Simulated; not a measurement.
## ZnPt: strain energy, fitted

ZnPt, P4/mmm, a = 2.877 Å, c = 3.525 Å. The structure is a COD entry; whether it is the stable form wasn't checked. The program: PBE, PAW, 420 eV, Γ-centred 14×14×12 mesh on 2 atoms, Gaussian smearing 0.10 eV; no spin polarisation. Series: uniaxial strain along a, with b, c and atoms relaxed; x is the strain in per cent. y is the free energy over the unstrained cell, V0 = 14.593 Å³/atom.

| x (%) | y (meV/atom) |
| --- | --- |
| -3.0 | 8.96 |
| -2.0 | 3.82 |
| -1.0 | 0.90 |
| 0.0 | 0.00 |
| 1.0 | 0.86 |
| 2.0 | ? |
| 3.0 | 6.89 |

Task: Fit y = c2 x² + c3 x³ to the other rows, turn c2 into a modulus, and predict the missing energy.

Result: Least squares on the rows shown. y = 0.8804 x² − 0.03827 x³. In eV per unit strain² c2 is 8.804; this is Young's modulus along the axis (E = ½ Y V0 ε²): 2 × 8.804 × 160.2 / (14.593) = 193 GPa. At x = 2.0 the fit asked for gives 3.22 meV/atom. The run gave 3.22 meV/atom, the same to the digits shown.

Spin–orbit coupling is left out, which can shift energies with elements as heavy as these.

Wall time of the runs with 2 atoms in the input, where recorded: PBE single point, 6.2 s; PBE cell relaxation (6 runs), 98 s to 2.5 min each. They ran on one thread (processor not recorded). Each time covers all that its run computed. The program was a development build.
